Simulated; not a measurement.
Crystal: La.

```
La
1.0
     3.75000    0.00000    0.00000
    -1.87500    3.24760    0.00000
     0.00000    0.00000    6.07000
La
2
Cartesian
  1.8750 1.0825 4.5525
  0.0000 2.1651 1.5175
```

This isn't the form of La at room conditions, which is double hcp.

Base run:

```yaml
Program: an electronic-structure code
Functional: PBE
Potentials_or_basis: all-electron LAPW, scalar-relativistic
Cutoff: 121 eV (chosen from the basis error)
Basis_error_allowed: 0.001 eV/atom
k_mesh: 8 × 8 × 5
Occupations: fermi-dirac, width 0.05 eV
Spin: no spin polarisation
```

Its results: pressure 0.7 GPa.

Problem. After a change of settings the same cell gave: pressure -2.8 GPa. Which change was it?
A. functional from PBE to r2SCAN
B. functional from PBE to LDA
C. functional from PBE to PBEsol

Solution. B.

LDA binds more tightly than PBE, so the same cell stands under less pressure.

Run times: 4 timed runs behind this (inputs of 2 atoms) took 5.7 to 6.8 s of wall time each, on 2 threads of Arm Neoverse V2. The hosts were shared, and the program was a development build.
